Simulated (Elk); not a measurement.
# Bonding profile in CsI

```
Cs I
1.0
     4.66521    0.00000    0.00000
     0.00000    4.66521    0.00000
     0.00000    0.00000    4.66521
Cs I
1 1
Direct
  0.00000 0.00000 0.00000
  0.50000 0.50000 0.50000
```

Atom numbers follow the list: Cs1, I2.

The conventional cell has a = 4.665 Å, b = 4.665 Å, c = 4.665 Å, α = 90.00°, β = 90.00°, γ = 90.00°. Around Cs (atom 1) lie 8 I at 4.04 Å. Around I (atom 2) lie 8 Cs at 4.04 Å.

The cell is the one relaxed in the Materials Project (mp-1056920), not relaxed further here; entries there can be hypothetical.

No spin–orbit coupling, which matters for the heavy atoms here.

Level of theory: DFT, PBE, all-electron APW+lo, Dirac cores, scalar-relativistic bands in Elk 11.2.3 with local patches.

Numerical set-up: a Γ-centred 5×5×5 k mesh, Fermi–Dirac smearing of 0.0272 eV, R·Kmax = 8 on the mean sphere radius, lmax = 10, no spin polarisation; Elk's stock basis has no local orbital for empty d or f shells, so empty levels can lie too high; no run of a second program bears this one out, and levels, gaps and moments can depend on Elk's basis and start.

The line runs from the nucleus of Cs1 to its nearest neighbour, I2 or a periodic image of it, 4.040 Å away.

Sphere radii: Cs 2.80, I 2.60 bohr.

The ELF can kink where the line crosses a sphere's surface.

Rows next to the minimum are withheld:

```
x (Å)  density (e/Å³)   ELF
0.137             611  0.76
0.411            24.7  0.75
0.685            2.64  0.27
0.959           0.931  0.72
1.233           0.342  0.77
2.602             0.2  0.78
2.876           0.441  0.74
3.150           0.992  0.38
3.424            4.48  0.41
3.698            35.7  0.65
```

Question: Where is the density lowest on the line, and how low?

Answer: 0.046 e/Å³, about 1.92 Å from Cs1, where the ELF is 0.04.

Timing: the Elk run behind this (2 atoms in its input) needed 21 s of wall time on one thread (processor not recorded).
